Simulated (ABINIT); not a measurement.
Input of an ABINIT 10.8.3 (patched build) run:

The input run.abi:

```
# Datasets: one volume each
ndtset 7
getwfk -1
scalecart1 3*0.9795861087
scalecart2 3*0.9864848297
scalecart3 3*0.9932883884
scalecart4 3*1.0000000000
scalecart5 3*1.0066227096
scalecart6 3*1.0131594038
scalecart7 3*1.0196128224

# Pseudopotentials
pp_dirpath "./"
pseudos "In.GGA_PBE-JTH_sp.xml, As.GGA_PBE-JTH_sp.xml"

# Structure
acell 3*1.0 Angstrom
rprim
     0.0000000000     3.0180000000     3.0180000000
     3.0180000000     0.0000000000     3.0180000000
     3.0180000000     3.0180000000     0.0000000000
ntypat 2
znucl 49 33
natom 2
typat 1 2
xred
     0.0000000000     0.0000000000     0.0000000000
     0.7500000000     0.7500000000     0.7500000000

# Plane-wave basis
ecut 408.170794 eV
pawecutdg 30.0
pawovlp 30

# k points
kptopt 1
ngkpt 8 8 8
nshiftk 1
shiftk 0.0 0.0 0.0

# Exchange and correlation
ixc 14

# Bands and occupations
nband 8
occopt 3
tsmear 0.05 eV

# SCF cycle
nstep 100
tolvrs 1.0e-9

# Output
iomode 3
prtwf 1
prtden 0
prteig 0
prtebands 0
```

Potentials or basis: JTH PAW PBE v2.0 sp.

Launch:

```bash
$ abinit run.abi > log 2>&1
```

(1) Predict the equilibrium volume.

(2) Estimate the bulk modulus.

Answers

(1) 30.75 Å³/atom (rough: see the caveat).

(2) 47 GPa (rough).

Caveat: the cutoff is too short for stress, so the log's stress isn't used; pressures at fixed basis lie under the slope of the energies; the minimum lies near or beyond the end of the volumes run; the PAW data sets were made with another functional, which shifts forces and pressure a little; this set keeps more shells in the core, which shifts pressures and gaps; the atomic spheres overlap.

The revPBE equation of state behind this (2 atoms in its input) took 55 s on one thread of Arm Neoverse V1. The host was shared, so the time is rough.
